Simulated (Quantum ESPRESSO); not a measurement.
Crystal: HgS.

```xyz
2
Lattice="0.0000 2.7908 2.7908 2.7908 0.0000 2.7908 2.7908 2.7908 0.0000" Properties=species:S:1:pos:R:3 pbc="T T T"
Hg    0.0000    0.0000    0.0000
S     2.7908    2.7908    2.7908
```

Measurements of this composition are mostly on another form, of space group No. 152.

Base run:

| Property | Result |
| --- | --- |
| Program | Quantum ESPRESSO 7.5 |
| Functional | LDA |
| Potentials or basis | SG15 PBE 1.2 |
| Cutoff | 898 eV |
| Density cutoff | 3592 eV |
| k mesh | 8 × 8 × 8 |
| Occupations | fermi-dirac, width 0.05 eV |
| Spin | no spin polarisation |

Its results: band gap on the k mesh none (metal or under the smearing width); pressure -6.8 GPa.

Q: After a change of settings the same cell gave: band gap on the k mesh none (metal or under the smearing width); pressure 1.2 GPa. Which change was it?
A. functional from LDA to AM05
B. functional from LDA to revTPSS; k mesh from 8 × 8 × 8 to 6 × 6 × 6
C. functional from LDA to TPSS; k mesh from 8 × 8 × 8 to 6 × 6 × 6
D. functional from LDA to rPW86PBE; dispersion from none to rVV10

A: D.

Caveats: the potentials were made for another functional, which shifts forces and pressure; spin-orbit coupling is left out, which moves the levels of the heavy elements; pairwise dispersion overbinds metals, which lowers pressure and volume (some runs).

Runs at the PBE level aren't shown here.

Time and hardware: 9 timed runs behind this (inputs of 2 atoms) took 76 s to 8.3 min of wall time each (median 83 s), on one thread of Arm Neoverse V1. Among them: LDA band structure, 78 s; AM05 band structure, 79 s; TPSS band structure, 8.3 min; revTPSS band structure, 8.3 min. This isn't a like-for-like benchmark. The hosts were shared, so the times are rough.
